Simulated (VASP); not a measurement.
**NbAgO3 under changes of volume**

One of the cells (13.292 Å³/atom); the others are scaled copies at fixed shape and fractional positions:

```
CELL_PARAMETERS angstrom
4.05064 0.00000 0.00000
0.00000 4.05064 0.00000
0.00000 0.00000 4.05064
ATOMIC_POSITIONS crystal
Ag 0.50000 0.50000 0.50000
Nb 0.00000 0.00000 0.00000
O 0.00000 0.00000 0.50000
O 0.00000 0.50000 0.00000
O 0.50000 0.00000 0.00000
```

The cell comes from a database or a generator and needn't be the stable form of this composition.

| Property | Result |
| --- | --- |
| Program | VASP 6.6.1 |
| Functional | PBE |
| Potentials or basis | VASP PAW PBE potentials, release 64 (Ag, Nb_sv, O) |
| Cutoff | 520 eV |
| k mesh | 7 × 7 × 7 |
| Occupations | fermi-dirac, width 0.05 eV |
| Spin | no spin polarisation |

```tsv
volume (Å³/atom)	energy over the lowest point (meV/atom)	pressure (GPa)	gap on the mesh (eV)
12.250	?	?	?
12.510	1.97	3.1	1.51
12.771	0.00	-1.0	1.48
13.292	14.00	-7.8	1.42
13.553	28.73	-10.6	1.39
13.814	47.83	-13.2	1.35
```

What does the run at 12.250 Å³/atom give?

Energy over the lowest point 10.92 meV/atom; pressure 7.6 GPa; gap on the mesh 1.54 eV.

Worked out: A Birch-Murnaghan fit of order 3 (a polynomial in V^(-2/3)) to the other rows has its minimum at 12.72 Å³/atom with B0 = V·E''(V) = 191 GPa and B' = 4.7. It gives 10.90 meV/atom at 12.250 Å³/atom, against the run's 10.92, and -dE/dV = 7.8 GPa, against 7.6. A straight line through the other rows of the gap, of slope -1.58 eV per unit of ln V, extrapolates to 1.55 eV, against the run's 1.54.

Energies are extrapolated to zero smearing.

Caveats: an odd mesh through Γ misses points on the zone boundary, where band edges often lie. Spin-orbit coupling on Ag, Nb is left out.

Cost: 6 timed runs behind this (PBE equation of state; inputs of 5 atoms) needed 40 to 53 s of wall time each (median 47 s), on one MPI rank of AMD EPYC 7R43 (Zen 3). Launch command: `mpirun -np 1 vasp_std > vasp.out`. The hosts were shared, so the times are rough.
